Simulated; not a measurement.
**Ca2Cu6P5 (I4/mmm): equation of state**

The task here is to estimate one member of a computed series from the others.

Program: an electronic-structure code. Level of theory: DFT PBE, scalar-relativistic, plane waves, PAW. These are calculated values, not measurements.

## The system as given

Symmetry: I4/mmm, No. 139, tetragonal system. The conventional cell has a = 4.017 Å, b = 4.017 Å, c = 24.648 Å, α = 90.00°, β = 90.00°, γ = 90.00°. Around Ca (site symmetry 4mm) lie 8 P at 3.04 to 3.08 Å and 8 Cu at 3.09 to 3.20 Å. Cu (site symmetry -4m2) is surrounded by 4 P at 2.39 Å. Cu (site symmetry 2mm) is surrounded by 4 P at 2.38 to 2.41 Å and 1 Cu at 2.65 Å. P (site symmetry 4mm) has 1 P at 2.27 Å and 4 Cu at 2.39 Å and 4 Ca at 3.08 Å as nearest neighbours. Around P (site symmetry 4/mmm) lie 8 Cu at 2.41 Å. Around P (site symmetry 4mm) lie 1 P at 2.27 Å and 4 Cu at 2.38 Å and 4 Ca at 3.04 Å.

Coordinates:

```
Ca Cu P
1.0
    -2.00867    2.00867   12.32393
     2.00867   -2.00867   12.32393
     2.00867    2.00867  -12.32393
Ca Cu P
2 6 5
Cartesian
  0.0000 0.0000 15.9952
  0.0000 0.0000 8.6527
  0.0000 2.0087 6.1620
  0.0000 2.0087 10.9999
  2.0087 0.0000 10.9999
  2.0087 0.0000 1.3241
  0.0000 2.0087 1.3241
  2.0087 0.0000 6.1620
  0.0000 0.0000 19.7784
  0.0000 0.0000 12.3239
  0.0000 0.0000 4.8694
  0.0000 0.0000 22.0455
  0.0000 0.0000 2.6023
```

This cell comes from an earlier session at PBE: 15.300 Å³/atom at -0.02 GPa, on a 8×8×8 mesh.

Volume factors to run: 0.980, 1.020, 0.960, 1.040, 1.070.

Set-up of the first run:

input.yaml reads:

```yaml
crystal:
  lattice:
    - [-1.9951872592, 1.9951872592, 12.2412160066]
    - [1.9951872592, -1.9951872592, 12.2412160066]
    - [1.9951872592, 1.9951872592, -12.2412160066]
  atoms:
    - { symbol: Ca, position: [0.6489489811, 0.6489489811, 0.0] }
    - { symbol: Ca, position: [0.3510510189, 0.3510510189, 0.0] }
    - { symbol: Cu, position: [0.75, 0.25, 0.5] }
    - { symbol: Cu, position: [0.9462807509, 0.4462807509, 0.5] }
    - { symbol: Cu, position: [0.4462807509, 0.9462807509, 0.5] }
    - { symbol: Cu, position: [0.0537192491, 0.5537192491, 0.5] }
    - { symbol: Cu, position: [0.5537192491, 0.0537192491, 0.5] }
    - { symbol: Cu, position: [0.25, 0.75, 0.5] }
    - { symbol: P, position: [0.8024403501, 0.8024403501, 0.0] }
    - { symbol: P, position: [0.5, 0.5, 0.0] }
    - { symbol: P, position: [0.1975596499, 0.1975596499, 0.0] }
    - { symbol: P, position: [0.8944200897, 0.8944200897, 0.0] }
    - { symbol: P, position: [0.1055799103, 0.1055799103, 0.0] }
basis:
  ecutwfc: 420
  ecutrho_ratio: 4
kpoints:
  mp_grid: { grid: [8, 8, 8] }
hamiltonian:
  xc: pbe
scf:
  occupations: { method: gaussian, width: 0.05 }
output:
  forces: true
  stress: true
  eigenvalues: true
relax:
  f_tol: 0.01
  max_steps: 40
  cell: { stress_tol: 0.1, fix: [volume] }
```

Command:

```console
$ dft run input.yaml --threads 8 --pin off --max-ram 14336MiB --backend cpu --events-out ev --progress --plain --runs-dir out
```

Steps of the session up to this table: Volume × 0.980; Volume × 1.020; At 0.960 of the relaxed volume; At 1.040 of the relaxed volume; At 1.070 of the relaxed volume.

One table of the session follows, with a row left open; its other results are not shown here.

It belongs to the step «Energy and pressure against volume». 

```
volume (Å³/atom)  energy (meV/atom)  pressure (GPa)
          14.688               7.96            4.35
          14.994               1.89            2.05
          15.300               0.00           -0.02
          15.606               1.85           -1.86
          15.912                  ?               ?
          16.371              20.05           -5.56
```

Estimate the missing values for volume (Å³/atom) = 15.912.

Worked estimate for «energy (meV/atom)». A straight line through the neighbours (15.606, 1.85) and (16.371, 20.05) gives 1.85 + (20.05 − 1.85) × (15.912 − 15.606) / (16.371 − 15.606) = 9.13; a parabola fitted to 3 rows on both sides gives 6.80.

**Answer.** energy (meV/atom): 7.01; pressure (GPa): -3.47. In «energy (meV/atom)» the line misses by +2.12 and the parabola by -0.21.

Wall time of the runs with 13 atoms in the input, where recorded: PBE fixed-volume relaxation (5 runs), 22 to 33 s each; PBE single point, 34 s. They ran on 8 threads of Intel Xeon 6975P-C (Granite Rapids). The times give a sense of scale, and aren't a controlled comparison. The hosts were shared with other jobs. The program was a development build.
